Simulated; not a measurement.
Ti2O, DFT, PBEsol, PAW with the program's default frozen-core files, scalar-relativistic, run on 1 thread of Intel(R) Xeon(R) Platinum 8488C (Sapphire Rapids) on a shared host.

The cell comes from COD entry 1532773, which wasn't checked; take it as a given geometry. The listed cell was then made from it by scaling, straining or moving an atom.

Command: `dft run input.yaml --threads 1 --pin off --max-ram 4096MiB --backend cpu --events-out ev --progress --plain --runs-dir out`

```yaml
crystal:
  lattice:
    - [2.938732349, 0.0, 0.0]
    - [-1.4693661745, 2.5450168692, 0.0]
    - [0.0, 0.0, 4.7442128302]
  atoms:
    - { symbol: Ti, position: [0.6666666667, 0.3333333333, 0.27874] }
    - { symbol: Ti, position: [0.3333333333, 0.6666666667, 0.72126] }
    - { symbol: O, position: [0.0, 0.0, 0.0] }
kpoints:
  mp_grid: { grid: [13, 13, 7] }
scf:
  occupations: { method: fermi_dirac, width: 0.05 }
hamiltonian:
  xc: pbesol
  pseudopotentials: { kind: paw }
output:
  forces: true
  stress: true
  eigenvalues: true
  efg: { contact_densities: true }
```

Question: How large is the problem that the program sets up?

Answer: 126 irreducible k-points, 687 plane waves at Γ, 19 bands.

Question: Estimate the wall time and the peak memory.

Answer: 3.6 s of wall time for 7 SCF iterations, with a peak of 0.46 GiB. Times on shared machines scatter by tens of per cent.

Question: And the same cell and mesh by crystal-made all-electron datasets, asked for forces, stress, eigenvalues, efg, on the same hardware?

Answer: 18 s, peak memory 0.74 GiB.
